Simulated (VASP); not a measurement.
# ZrP: equation of state with PBE

ZrP:

```
Zr P
1.0
     3.70871    0.00000    0.00000
    -1.85435    3.21184    0.00000
     0.00000    0.00000   12.56778
Zr P
4 4
Cartesian
  0.0000 2.1412 1.4560
  1.8544 1.0706 7.7399
  1.8544 1.0706 11.1118
  0.0000 2.1412 4.8279
  0.0000 0.0000 0.0000
  0.0000 0.0000 6.2839
  0.0000 2.1412 9.4258
  1.8544 1.0706 3.1419
```

The cell comes from a database or a generator and needn't be the stable form of this composition.

```json
{
 "Program": "VASP 6.6.1",
 "Task": "equation of state",
 "Functional": "PBE",
 "Potentials or basis": "VASP PAW PBE potentials, release 64 (Zr_sv, P)",
 "Cutoff": "520 eV",
 "k mesh": "8 × 8 × 2",
 "Occupations": "fermi-dirac, width 0.05 eV",
 "Spin": "no spin polarisation"
}
```

The equilibrium volume is 18.70 Å³/atom, the bulk modulus at fixed shape and positions is 137 GPa and the pressure derivative of the bulk modulus is 4.1.

Energy against volume, from the lowest point:
| volume (Å³/atom) | energy (meV/atom) |
| --- | --- |
| 17.590 | 31.32 |
| 17.965 | 13.32 |
| 18.339 | 3.13 |
| 18.713 | 0.00 |
| 19.087 | 3.25 |
| 19.462 | 12.25 |
| 19.836 | 26.45 |

All runs of the series together: 25 min on 1 thread of AMD EPYC 7R43 64-Core Processor (Zen 3), on a shared host.

Caveat: the cell was scaled at fixed shape and fractional positions, which overstates the stiffness of a crystal with free parameters, most of all of layers and chains.
